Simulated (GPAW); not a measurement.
Wanted: an ASE script for a GPAW 26.7.0 run.

```yaml
Task: relaxation of cell and atoms
Functional: LDA
Potentials_or_basis: the program's PAW data sets (release 1.2.1) made for this functional
Cutoff: 600 eV
Basis: pw
k_mesh: 10 × 10 × 10
Occupations: fermi-dirac, width 0.05 eV
Spin: no spin polarisation
Maxiter: 150
Optimizer: BFGS
Fmax: 0.02 eV/Å
Max_steps: 60
```

Crystal: Zn.

```xyz
1
Lattice="0.0000 1.9648 1.9648 1.9648 0.0000 1.9648 1.9648 1.9648 0.0000" Properties=species:S:1:pos:R:3 pbc="T T T"
Zn    0.0000    0.0000    0.0000
```

This isn't the form of Zn at room conditions, which is hcp.

These files were run (other wordings do the same):

run.py

```python
from ase import Atoms
from ase.filters import FrechetCellFilter
from ase.io import write
from ase.optimize import BFGS
from gpaw import GPAW, PW

atoms = Atoms(['Zn'],
              cell=[[0.0, 1.964776, 1.964776],
                    [1.964776, 0.0, 1.964776],
                    [1.964776, 1.964776, 0.0]],
              scaled_positions=[[0.0, 0.0, 0.0]],
              pbc=True)

calc = GPAW(mode=PW(600),
            xc='LDA',
            kpts={'size': (10, 10, 10), 'gamma': True},
            occupations={'name': 'fermi-dirac', 'width': 0.05},
            nbands=13,
            convergence={'density': 1e-05, 'energy': 1e-05},
            maxiter=150,
            txt='gpaw.txt')
atoms.calc = calc
opt = BFGS(FrechetCellFilter(atoms), trajectory='relax.traj', logfile='-')
done = opt.run(fmax=0.02, steps=60)
calc.write('gs.gpw')
write('result.traj', atoms)
print('Converged:', done)
print('Cell:', atoms.cell.cellpar().round(4))
print('Volume:', round(atoms.get_volume(), 4))
print(atoms.get_scaled_positions().round(5))
```

Potentials or basis: the program's PAW data sets (release 1.2.1) made for this functional, pw.

Command:

```console
$ OMP_NUM_THREADS=1 python run.py
```

It gave:

| Item | Value |
| --- | --- |
| Relaxed volume | 13.39 Å³/atom |
| Relaxed cell | a = 2.665 Å, b = 2.665 Å, c = 2.665 Å, α = 60.00°, β = 60.00°, γ = 60.00° |
| Space group after relaxing (to 0.05 Å) | Fm-3m (No. 225) |
| Energy gained by relaxing | 58.0 meV/atom |
| Ionic steps | 5 |
| Pressure after relaxing | 0.0 GPa |
| Band gap on the k mesh | none (metal or under the smearing width) |

Caveat: the real-space grid changes only in steps as the cell moves.

Wall time 22 s on 1 thread of Arm Neoverse V2, with other jobs on the host, peak memory 0.15 GiB.
